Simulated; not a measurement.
# Ni2Ge: freezing in a mode

This session takes Ni2Ge and sets out to freeze in mode 17 at growing amplitude.

Computed with an electronic-structure code (DFT r2SCAN, scalar-relativistic, plane waves, PAW, unless a step's input says otherwise).

1 further run of the same task is left out (set aside as unsound or not needed). Runs told in other sessions of the task aren't counted.

### Step 1. The structure to begin with

It takes space group P6_3/mmc (No. 194, hexagonal). The conventional cell has a = 3.978 Å, b = 3.978 Å, c = 5.037 Å, α = 90.00°, β = 90.00°, γ = 120.00°. Ni (site symmetry -6m2) has 5 Ge at 2.30 to 2.52 Å and 6 Ni at 2.62 Å in its first shell of neighbours. Ni (site symmetry -3m) has 8 Ni at 2.52 to 2.62 Å and 6 Ge at 2.62 Å in its first shell of neighbours. Around Ge (site symmetry -6m2) lie 11 Ni at 2.30 to 2.62 Å.

As a file:

```cif
data_structure
_symmetry_space_group_name_H-M 'P 1'
_symmetry_Int_Tables_number 1
_cell_length_a 3.9781
_cell_length_b 3.9781
_cell_length_c 5.0374
_cell_angle_alpha 90.000
_cell_angle_beta 90.000
_cell_angle_gamma 120.000
_cell_volume 69.04
loop_
_atom_site_label
_atom_site_type_symbol
_atom_site_fract_x
_atom_site_fract_y
_atom_site_fract_z
_atom_site_occupancy
Ni1 Ni 0.66667 0.33333 0.25000 1
Ni2 Ni 0.33333 0.66667 0.75000 1
Ni3 Ni 0.00000 0.00000 0.00000 1
Ni4 Ni 0.00000 0.00000 0.50000 1
Ge1 Ge 0.66667 0.33333 0.75000 1
Ge2 Ge 0.33333 0.66667 0.25000 1
```

It goes back to an entry of the Materials Project, which need not be the stable form.

This cell was relaxed beforehand with the same method: volume 11.51 Å³/atom, gap on the mesh none (metal).

### Step 2. The reference cell

Reference values: F = -31988.3644 eV; pressure 0.05 GPa; largest force 0.000 eV/Å; gap on the mesh none (metal). It was computed beforehand with the settings of the runs below.

### Step 3. Next: freezing in a mode

Mode 17 of the phonon run on this cell, counted from the lowest, is frozen in: each atom moves by x times its row below, so x is the largest displacement.

```
atom      ux     uy     uz
 Ni1  -1.000  0.000  0.000
 Ni2   1.000  0.000  0.000
 Ni3   0.000  0.000  0.000
 Ni4   0.000  0.000  0.000
 Ge5  -0.849  0.000  0.000
 Ge6   0.849  0.000  0.000
```

### Step 4. x = -0.200 Å

Contents of input.yaml:

```yaml
crystal:
  lattice:
    - [3.978140526, 0.0, 0.0]
    - [-1.989070263, 3.4451707553, 0.0]
    - [0.0, 0.0, 5.0373755266]
  atoms:
    - { symbol: Ni, position: [0.7169414115, 0.3333333333, 0.25] }
    - { symbol: Ni, position: [0.2830585885, 0.6666666667, 0.75] }
    - { symbol: Ni, position: [0.0, 0.0, 0.0] }
    - { symbol: Ni, position: [0.0, 0.0, 0.5] }
    - { symbol: Ge, position: [0.7093588025, 0.3333333333, 0.75] }
    - { symbol: Ge, position: [0.2906411975, 0.6666666667, 0.25] }
basis:
  ecutwfc: 500
kpoints:
  mp_grid: { grid: [12, 12, 10] }
hamiltonian:
  xc: r2scan
scf:
  occupations: { method: gaussian, width: 0.15 }
output:
  forces: true
  stress: true
  eigenvalues: true
```

The run is started by

```console
> dft run input.yaml --threads 2 --pin off --max-ram 5120MiB --backend cpu --events-out ev --progress --plain --runs-dir out
```

### Step 5. At x = 0.150 Å

Contents of input.yaml:

```yaml
crystal:
  lattice:
    - [3.978140526, 0.0, 0.0]
    - [-1.989070263, 3.4451707553, 0.0]
    - [0.0, 0.0, 5.0373755266]
  atoms:
    - { symbol: Ni, position: [0.628960608, 0.3333333333, 0.25] }
    - { symbol: Ni, position: [0.371039392, 0.6666666667, 0.75] }
    - { symbol: Ni, position: [0.0, 0.0, 0.0] }
    - { symbol: Ni, position: [0.0, 0.0, 0.5] }
    - { symbol: Ge, position: [0.6346475648, 0.3333333333, 0.75] }
    - { symbol: Ge, position: [0.3653524352, 0.6666666667, 0.25] }
basis:
  ecutwfc: 500
kpoints:
  mp_grid: { grid: [12, 12, 10] }
hamiltonian:
  xc: r2scan
scf:
  occupations: { method: gaussian, width: 0.15 }
output:
  forces: true
  stress: true
  eigenvalues: true
```

### Step 6. x = -0.100 Å

Contents of input.yaml:

```yaml
crystal:
  lattice:
    - [3.978140526, 0.0, 0.0]
    - [-1.989070263, 3.4451707553, 0.0]
    - [0.0, 0.0, 5.0373755266]
  atoms:
    - { symbol: Ni, position: [0.6918040391, 0.3333333333, 0.25] }
    - { symbol: Ni, position: [0.3081959609, 0.6666666667, 0.75] }
    - { symbol: Ni, position: [0.0, 0.0, 0.0] }
    - { symbol: Ni, position: [0.0, 0.0, 0.5] }
    - { symbol: Ge, position: [0.6880127346, 0.3333333333, 0.75] }
    - { symbol: Ge, position: [0.3119872654, 0.6666666667, 0.25] }
basis:
  ecutwfc: 500
kpoints:
  mp_grid: { grid: [12, 12, 10] }
hamiltonian:
  xc: r2scan
scf:
  occupations: { method: gaussian, width: 0.15 }
output:
  forces: true
  stress: true
  eigenvalues: true
```

### Step 7. Point x = 0.050 Å

Contents of input.yaml:

```yaml
crystal:
  lattice:
    - [3.978140526, 0.0, 0.0]
    - [-1.989070263, 3.4451707553, 0.0]
    - [0.0, 0.0, 5.0373755266]
  atoms:
    - { symbol: Ni, position: [0.6540979804, 0.3333333333, 0.25] }
    - { symbol: Ni, position: [0.3459020196, 0.6666666667, 0.75] }
    - { symbol: Ni, position: [0.0, 0.0, 0.0] }
    - { symbol: Ni, position: [0.0, 0.0, 0.5] }
    - { symbol: Ge, position: [0.6559936327, 0.3333333333, 0.75] }
    - { symbol: Ge, position: [0.3440063673, 0.6666666667, 0.25] }
basis:
  ecutwfc: 500
kpoints:
  mp_grid: { grid: [12, 12, 10] }
hamiltonian:
  xc: r2scan
scf:
  occupations: { method: gaussian, width: 0.15 }
output:
  forces: true
  stress: true
  eigenvalues: true
```

(Steps that only read results are left out.)

What does the calculation give? Wanted: harmonic wavenumber of the mode.

**Answer**, as computed:

| quantity | value |
| --- | --- |
| harmonic wavenumber of the mode | 297 cm⁻¹ |
| the same from the force at an amplitude of 0.050 Å | 299 cm⁻¹ |

The force at the smallest amplitude gives 299 cm⁻¹ against 297 cm⁻¹ from the phonon run, so the curve is close to a parabola there. The undisturbed cell stays the lowest of the sampled points. Spin polarisation is off in the runs that give these values; a magnetic solution could lie lower.

Timing: 4 of the runs behind this (r2SCAN single point; inputs of 6 atoms) took 65 s to 1.7 min of wall time each, on 2 threads of virtual AMD Turin (Zen 5). The hosts were shared, and the program was a development build.
